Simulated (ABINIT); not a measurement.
Runs of ABINIT 10.8.3 (patched build) on InTe. The structure is cubic, space group Pm-3m (No. 221). Conventional cell: a = 3.882 Å, b = 3.882 Å, c = 3.882 Å, α = 90.00°, β = 90.00°, γ = 90.00°. Te (site symmetry m-3m) is surrounded by 8 In at 3.36 Å. Around In (site symmetry m-3m) lie 8 Te at 3.36 Å. The cell comes from a database or a generator and needn't be the stable form of this composition.

```csv
level,gap on the mesh (eV),pressure (GPa)
LDA,none,-4.0
RPBE,none,1.2
PBEsol,none,-2.9
BLYP,none,(b)
AM05,none,(c)
revPBE,none,0.8
WC,none,(a)
PW91,none,-0.1
```

Alike in all rows: task single point; potentials or basis JTH PAW PBE v2.0; no spin polarisation; cell as given; k mesh 7 × 7 × 7; cutoff (eV) 707; smearing fermi-dirac 0.05 eV.

Question: Estimate the missing entries.

Answer: (a) -2.7; (b) 4.2; (c) -2.8.

Caveats: the PAW data sets were made with another functional, which shifts forces and pressure a little.

A k mesh can miss the band edges, and the runs leave out spin-orbit coupling on In, Te.

A gap of «none» marks a metal or a gap under the smearing width.

Runs at the PBE level aren't shown here.

Time and hardware: 8 timed runs behind this (inputs of 2 atoms) took 27 to 35 s of wall time each (median 34 s), on one thread of Arm Neoverse N1. For example: LDA single point, 27 s; revPBE single point, 33 s; PBEsol single point, 35 s; BLYP single point, 35 s. This isn't a like-for-like benchmark. The hosts were shared, so the times are rough.
